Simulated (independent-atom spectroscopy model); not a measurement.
Simulated for a thin specimen: atoms × partial cross section (first Born approximation, Dirac-Hartree-Slater continuum), single scattering, no white lines or giant resonances. Listed are K, p, d and f edges from 35 to 3200 eV; where a pair is split by more than 0.35 of the window only the lower edge is given, and overlap of windows is ignored. Conditions: 100 keV beam, collection semi-angle 20 mrad, window 200 eV.

Q: Which composition gives this spectrum?

```csv
edge (eV),relative intensity
47,100.0
402,3.2
639,8.2
```

In this model the signal per atom, relative to the largest, is 1.00 for the peak at 47, 0.0634 for the peak at 402.

A. Mn₂N₃
B. Mn₂N
C. Mn₃N₄
D. Mn₄N

A: B. Assignments: 47 Mn M2,3, 402 N K, 639 Mn L2,3. Intensity over signal per atom gives Mn 100.0/1.00 ≈ 100, N 3.2/0.0634 ≈ 50, in the ratio 2 : 1.
